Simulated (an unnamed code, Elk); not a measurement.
B K-edge absorption of HfB

```
Hf B
1.0
     0.00000    2.31000    2.31000
     2.31000    0.00000    2.31000
     2.31000    2.31000    0.00000
Hf B
1 1
Direct
  0.50000 0.50000 0.50000
  0.00000 0.00000 0.00000
```

Atom numbers follow the list: Hf1, B2.

The cell comes from COD entry 1511179, which wasn't checked; take it as a given geometry.

Spin polarisation is left out, and whether a magnetic state lies lower isn't shown here.

No spin–orbit coupling, which matters for the heavy atoms here.

All numbers below come from DFT, PBE, all-electron APW+lo, Dirac cores, scalar-relativistic bands (Elk 11.2.3 with local patches).

Numerical set-up: a Γ-centred 12×12×12 k mesh, Fermi–Dirac smearing of 0.272 eV, R·Kmax = 8 on the mean sphere radius, lmax = 10, no spin polarisation; the unnamed code's LAPW agrees with Elk's plain run of this crystal in finding no gap (where the two part, Elk's levels and gaps are left out).

The B 1s shell is put among the bands by a local orbital, and Im ε is summed over dipole transitions between independent particles: no core hole and no many-body shifts, Lorentzian width 0.27 eV, then smoothed by a Gaussian of σ = 0.45 eV. The mean is that of the xx, yy and zz components. Energies count from the threshold (the core level to the lowest empty state), 172 eV on the Kohn–Sham scale; measured edges lie higher. Heights depend on the basis, and the smearing of the occupations adds weight just under the threshold. Peak positions grow less certain, by 1 to 2 eV, past some 12 eV over an onset, and fine ripples come from the finite k mesh.

(1) Where do the distinct peaks (prominence of 5 units or more within the range shown) of the orientation-averaged spectrum lie (height, with the largest as 100)?

(2) Tabulate the spectrum, scaled to 100 at the maximum of the mean.

Answers

(1) 7.3 eV (54), 16.0 eV (100).

(2) 
| E − threshold (eV) | mean |
| --- | --- |
| -1.5 | 6 |
| -0.8 | 13 |
| -0.2 | 23 |
| 0.4 | 31 |
| 1.1 | 31 |
| 1.7 | 30 |
| 2.3 | 32 |
| 3.0 | 31 |
| 3.6 | 29 |
| 4.2 | 30 |
| 4.9 | 33 |
| 5.5 | 38 |
| 6.2 | 44 |
| 6.8 | 50 |
| 7.4 | 54 |
| 8.1 | 46 |
| 8.7 | 33 |
| 9.3 | 30 |
| 10.0 | 30 |
| 10.6 | 26 |
| 11.2 | 31 |
| 11.9 | 31 |
| 12.5 | 30 |
| 13.1 | 44 |
| 13.8 | 61 |
| 14.4 | 65 |
| 15.0 | 76 |
| 15.7 | 96 |
| 16.3 | 99 |
| 16.9 | 93 |
| 17.6 | 82 |

Wall time with 2 atoms in the input: unnamed code, 38 s, on one thread (processor not recorded). Time covers all that its run computed. The unnamed code was a development build.
